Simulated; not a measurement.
A run on AlBO3 (R-3c) from a database structure left the output below. It starts from the PBE minimum.

Structure:
```
Al B O
1.0
     2.25258    1.30053    4.64039
    -2.25258    1.30053    4.64039
     0.00000   -2.60106    4.64039
Al B O
2 2 6
Cartesian
  0.0000 0.0000 6.9606
  0.0000 0.0000 0.0000
  0.0000 0.0000 10.4409
  0.0000 0.0000 3.4803
  0.6931 1.4006 5.8005
  0.8664 -1.3005 5.8005
  1.5595 0.1000 8.1207
  -0.6931 -1.4006 8.1207
  -0.8664 1.3005 8.1207
  -1.5595 -0.1000 5.8005
```

The output, standing remarks left out:
```
Pseudopotential: Al, paw, valence charge 3, recommended cutoff 420 eV (normal)
Pseudopotential: B, paw, valence charge 3, recommended cutoff 420 eV (normal)
Pseudopotential: O, paw, valence charge 6, recommended cutoff 420 eV (normal)
Functional definition: PBEsol
Crystal: 10 atoms, lattice volume = 81.566 Å³
Basis set: ecut = 420 eV, 1605 PW (Γ)
Bands: 34, of which v1, the nominal top of the filled ones, is band 24 counted from 1 (23 counted from 0)
Symmetry: 12 space group operations
Space group: R-3c (ITA 167)
k-points: 32 of 216
preconditioner: auto → Resta (q_TF=auto, 2.498 Å⁻¹)  ε∞=3.7  [insulator: Δε(μ)=5.611 eV  σ=0.020 eV  ℏωp=28.5 eV]
relax step 1: F+E_penalty+E_count = -4731.95971251 eV  max|allowed force component| = 5.445e-3 eV/Å  Δτ_max = 0.0000 Å  P = -5.244 GPa  Ω = 81.566 Å³
relax step 2: F+E_penalty+E_count = -4731.99334309 eV  max|allowed force component| = 5.435e-2 eV/Å  Δτ_max = 0.0001 Å  P = -2.430 GPa  Ω = 80.408 Å³
relax step 3: F+E_penalty+E_count = -4732.00703027 eV  max|allowed force component| = 2.340e-2 eV/Å  Δτ_max = 0.0045 Å  P = +0.253 GPa  Ω = 79.470 Å³
relax step 4: F+E_penalty+E_count = -4732.00683202 eV  max|allowed force component| = 5.683e-3 eV/Å  Δτ_max = 0.0001 Å  P = +0.020 GPa  Ω = 79.517 Å³
relax step 5: F+E_penalty+E_count = -4732.00681939 eV  max|allowed force component| = 6.438e-4 eV/Å  Δτ_max = 0.0001 Å  P = +0.000 GPa  Ω = 79.520 Å³
relax step 6: F+E_penalty+E_count = -4731.99555840 eV  max|allowed force component| = 1.095e-5 eV/Å  Δτ_max = 0.0000 Å  P = -0.249 GPa  Ω = 79.520 Å³  (SCF on a basis re-selected at this cell)
relax step 7: F+E_penalty+E_count = -4731.99619818 eV  max|allowed force component| = 1.784e-3 eV/Å  Δτ_max = 0.0002 Å  P = -0.011 GPa  Ω = 79.430 Å³
relax step 8: F+E_penalty+E_count = -4731.99568528 eV  max|allowed force component| = 1.808e-3 eV/Å  Δτ_max = 0.0000 Å  P = -0.017 GPa  Ω = 79.430 Å³  (SCF on a basis re-selected at this cell)
SCF converged after 4 iterations
Free energy (F): -4731.995685 eV
Fermi energy:    10.105288 eV
--- Per-component energies (eV) ---
  E_band       = -4.353939
  E_kinetic    = 1217.384527
  E_local      = -2068.103080
  E_nonlocal   = 332.580939
  E_hartree    = 723.694459
  E_xc         = -583.798670
  E_vxc        = -700.963292
  E_paw        = -1979.373666
  E_vpaw       = -232.657246
  E_ewald      = -2374.674919
  E_core_change = 0.279427
--- Forces (eV/Å), atoms counted from 1 ---
  atom   1  Al      0.00000      0.00000      0.00000
  atom   2  Al      0.00000      0.00000      0.00000
  atom   3  B       0.00000      0.00000      0.00000
  atom   4  B       0.00000      0.00000      0.00000
  atom   5  O     -0.00090      0.00157      0.00000
  atom   6  O       0.00181      0.00000      0.00000
  atom   7  O       0.00090      0.00157      0.00000
  atom   8  O       0.00090    -0.00157      0.00000
  atom   9  O     -0.00181      0.00000      0.00000
  atom  10  O     -0.00090    -0.00157      0.00000
--- Stress (GPa, compression-positive) ---
       -0.016807       0.000000       0.000000
        0.000000      -0.016807       0.000000
        0.000000       0.000000      -0.016901
  P = ⅓ Tr σ = -0.0168 GPa (-0.168 kbar)
--- Relaxed structure (6 steps of the walk, 6 accepted, 2 SCFs on fresh bases) ---
  F+E_penalty+E_count = -4731.99568528 eV   max|allowed force component| = 1.808e-3 eV/Å
  cell:  # Å, volume = 79.4304 Å³
    - [2.237647, 1.291906, 4.579447]
    - [-2.237647, 1.291906, 4.579447]
    - [0.000000, -2.583812, 4.579447]
  atoms:
    - { symbol: Al, position: [0.500000, 0.500000, 0.500000] }
    - { symbol: Al, position: [0.000000, 0.000000, 0.000000] }
    - { symbol: B, position: [0.750000, 0.750000, 0.750000] }
    - { symbol: B, position: [0.250000, 0.250000, 0.250000] }
    - { symbol: O, position: [0.750000, 0.441249, 0.058751] }
    - { symbol: O, position: [0.441249, 0.058751, 0.750000] }
    - { symbol: O, position: [0.941249, 0.250000, 0.558751] }
    - { symbol: O, position: [0.250000, 0.558751, 0.941249] }
    - { symbol: O, position: [0.558751, 0.941249, 0.250000] }
    - { symbol: O, position: [0.058751, 0.750000, 0.441249] }
```

**Question.** Which of these blocks stood in the input: relax, gw, phonons, dielectric, magnetization (spin_orbit)?

**Answer.** relax. The relax steps with a changing cell volume need the relax block with cell.

**Question.** Which k mesh was typed?

**Answer.** 6×6×6, Γ-centred.

**Question.** How were the bands filled?

**Answer.** With smearing of width σ = 0.02 eV (Fermi-Dirac in this run).

Run as `dft run input.yaml --threads 4 --pin off --max-ram 6451MiB --backend cpu --events-out ev --progress --plain --runs-dir out`. It took 21 s on 4 threads of Intel(R) Xeon(R) Processor @ 2.50GHz (Skylake/Cascade Lake), with other jobs on the host; peak host memory 0.46 GiB.

The values are computed, spin-unpolarised, and not measurements.
